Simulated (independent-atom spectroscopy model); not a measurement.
## Simulated characterisation of NbRh₃

Density 11.624 g/cm³ (from a cell in the Crystallography Open Database); formula mass 402 g/mol; mass fractions Nb 23.1 %, Rh 76.9 %.

**Electron mean free paths.** Calculated: TPP-2M for λ, Dirac partial waves of free atoms for elastic scattering, and the effective attenuation length L = λ(1 − 0.738 ω), ω being the single-scattering albedo. The TPP-2M gap parameter is set to 0, which shortens the paths if the solid is an insulator. Both formulas are extrapolated above 2 keV.

TPP-2M valence count per formula unit: 32; free-electron plasmon energy 27.7 eV.

```csv
energy (eV),inelastic λ (nm),elastic (nm),transport (nm),albedo,attenuation length (nm)
200,0.532,0.261,0.765,0.410,0.371
250,0.594,0.295,0.859,0.409,0.415
500,0.904,0.424,1.40,0.392,0.643
1000,1.47,0.594,2.89,0.337,1.11
1200,1.69,0.651,3.61,0.318,1.29
2000,2.49,0.849,6.86,0.266,2.00
4200,4.51,1.29,19.3,0.189,3.88
10000,9.26,2.22,70.8,0.116,8.47
```

**Core-loss edges.** Calculated core-loss signals from Born partial cross sections, each subshell integrated from its own tabulated edge; fine structure, white lines and giant resonances are missing. Listed are K, p, d and f edges from 35 to 3200 eV; where a pair is split by more than 0.35 of the window only the lower edge is given, and overlap of windows is ignored.

Conditions: 100 keV beam, collection semi-angle 20 mrad, window 200 eV.

```
edge (eV)  assignment  relative intensity  cross section (b)
       47     Rh N2,3               100.0             121000
      202     Nb M4,5                23.3              84800
      307     Rh M4,5                38.9              47300
      361     Nb M2,3                 2.4               8780
      496     Rh M2,3                 4.2               5110
     2371       Nb L3               0.044                159
     3004       Rh L3               0.059               72.0
```

**X-ray optical constants.** Computed refractive index n = 1 − δ + iβ (Henke tables, independent atoms, no near-edge structure). The attenuation length counts photoabsorption alone, and no critical angle is given where β exceeds 0.3 δ.

| hν (eV) | δ | β | attenuation length (μm) | critical angle (°) |
| --- | --- | --- | --- | --- |
| 91.84 | 1.083e-01 | 2.397e-02 | 0.0448 | 26.7 |
| 183.3 | 1.681e-02 | 3.754e-03 | 0.143 | 10.5 |
| 281 | 5.212e-03 | 4.336e-03 | 0.0810 | – |
| 539 | 3.791e-03 | 3.990e-03 | 0.0459 | – |
| 1270 | 1.131e-03 | 3.073e-04 | 0.253 | 2.73 |
| 1740 | 5.988e-04 | 1.063e-04 | 0.534 | 1.98 |
| 2150 | 3.784e-04 | 5.117e-05 | 0.897 | 1.58 |
| 4510.8 | 1.015e-04 | 2.083e-05 | 1.05 | 0.816 |
| 5414.7 | 7.193e-05 | 1.075e-05 | 1.70 | 0.687 |
| 6930.3 | 4.418e-05 | 4.337e-06 | 3.28 | 0.539 |
| 8047.8 | 3.270e-05 | 2.487e-06 | 4.93 | 0.463 |

The total electron density is 3.07 per Å³.

**Photoelectron survey.** Peak areas are calculated for a homogeneous solid (computed cross sections, dipole angular factors, TPP-2M paths, tabulated binding energies of the elements, no chemical shifts). The TPP-2M gap parameter is set to 0, which shortens the paths if the solid is an insulator. At this photon energy non-dipole terms are ignored and TPP-2M is extrapolated. Listed are full shells bound by more than 14 eV, with kinetic energy above 150 eV and area above 1 % of the strongest (a doublet is listed only if both partners pass the cuts on binding and kinetic energy, and then whole if its stronger partner passes 1 %); Auger lines and the 2s levels of N, O and F are left out, and shallow levels are bands in real solids.

Conditions: photon energy 2984.3 eV, 54.7° between source and analyser.

| binding energy (eV) | assignment | relative intensity |
| --- | --- | --- |
| 30.8 | Nb 4p3/2 | 3.7 |
| 32.6 | Nb 4p1/2 | 2.0 |
| 47.3 | Rh 4p3/2 | 17.6 |
| 50.5 | Rh 4p1/2 | 9.5 |
| 56.4 | Nb 4s | 2.5 |
| 81.4 | Rh 4s | 10.5 |
| 202.3 | Nb 3d5/2 | 10.5 |
| 205.0 | Nb 3d3/2 | 7.3 |
| 307.2 | Rh 3d5/2 | 57.1 |
| 311.9 | Rh 3d3/2 | 39.9 |
| 360.6 | Nb 3p3/2 | 24.6 |
| 376.1 | Nb 3p1/2 | 13.1 |
| 466.6 | Nb 3s | 13.0 |
| 496.5 | Rh 3p3/2 | 100.0 |
| 521.3 | Rh 3p1/2 | 52.8 |
| 628.1 | Rh 3s | 46.9 |
| 2371.0 | Nb 2p3/2 | 68.6 |
| 2465.0 | Nb 2p1/2 | 32.6 |
| 2698.0 | Nb 2s | 13.4 |
